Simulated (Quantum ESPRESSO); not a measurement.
Runs of Quantum ESPRESSO 7.5 on NdN. The structure is cubic, space group Fm-3m (No. 225). The conventional cell has a = 5.132 Å, b = 5.132 Å, c = 5.132 Å, α = 90.00°, β = 90.00°, γ = 90.00°. Nd (site symmetry m-3m) is surrounded by 6 N at 2.57 Å. N (site symmetry m-3m) has 6 Nd at 2.57 Å as nearest neighbours. 

```csv
level,U,hubbard projectors,gap on the mesh (eV),pressure (GPa),moment (μB)
PBEsol+U,Nd f U = 5 eV,atomic,none,(c),3.00
PBEsol+U,Nd f U = 3 eV,atomic,none,-9.9,2.99
PBEsol+U,Nd f U = 1 eV,atomic,none,-6.0,2.99
PBEsol,-,ortho-atomic,none,(b),2.98
PBEsol+U,Nd f U = 6 eV,atomic,none,-2.0,2.99
PBEsol+U,Nd f U = 2 eV,atomic,none,-4.7,3.00
PBEsol+U,Nd f U = 4 eV,atomic,none,-3.2,3.00
PBEsol+U,Nd f U = 8 eV,atomic,none,(a),2.99
```

Alike in all rows: task single point; potentials or basis SSSP 1.3 efficiency PBE; spin collinear, ferromagnetic start; cell as given; k mesh 9 × 9 × 9; cutoff (eV) 816; smearing fermi-dirac 0.05 eV.

Q: Fill in the values left out.

A: (a) -0.9; (b) -9.1; (c) -2.6.

Caveats: the potentials were made for another functional, which shifts forces and pressure; the magnetic or orbital state may not be the lowest; spin-orbit coupling is left out, which moves the levels of the heavy elements; without U or exact exchange the f levels are misplaced, which can close gaps and shift moments and volumes (some runs).

A k mesh can miss the band edges, and the runs leave out spin-orbit coupling on Nd.

A gap of «none» marks a metal or a gap under the smearing width.

Runs at the PBE level aren't shown here.

Wall-clock times with 2 atoms in the input: PBEsol single point, 1.7 min; PBEsol+U single point (7 runs), 79 s to 2.5 min each. They ran on one thread of Intel Xeon 6975P-C (Granite Rapids). Launch command of the longest: `OMP_NUM_THREADS=1 pw.x -in pw.in > pw.out`. This isn't a like-for-like benchmark. The hosts were shared with other jobs, which can slow a run.
